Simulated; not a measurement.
Computed with DFT PBE, scalar-relativistic, plane waves, PAW. All cells share a 420 eV cutoff and Γ-centred k meshes spaced at most 0.3 Å⁻¹ (0.19 for metals, 2π included).

Temperature and zero-point effects are left out. Only the structures computed here compete, so a lower one can exist. For metals, differences of a few meV/atom aren't resolved. Spin–orbit coupling is left out. No run is spin-polarised.

6 distinct structures were compared, and only named types are asked about.

(1) Which is lower for AlAu₂, the fluorite or the cubic Laves (C15) structure, and by how much?

(2) Which is lower for AlAu₂, the Cu2Sb or the cubic Laves (C15) structure, and by how much?

(3) Which is lower for AlAu₂, the Cu2Sb or the fluorite structure, and by how much?

Answers

(1) The fluorite structure, by 410 meV/atom. It takes 18.9 Å³/atom against 19.4.

(2) The Cu2Sb structure, by 335 meV/atom. It takes 18.0 Å³/atom against 19.4.

(3) The fluorite structure, by 75 meV/atom. It takes 18.9 Å³/atom against 18.0.

Cost: 10 of the runs behind this (PBE cell relaxation) took 13 s to 8.2 min of wall time each (median 38 s), on one thread of various Intel Xeon processors (where recorded). Some hosts were shared, so the times are rough. The program was a development build.
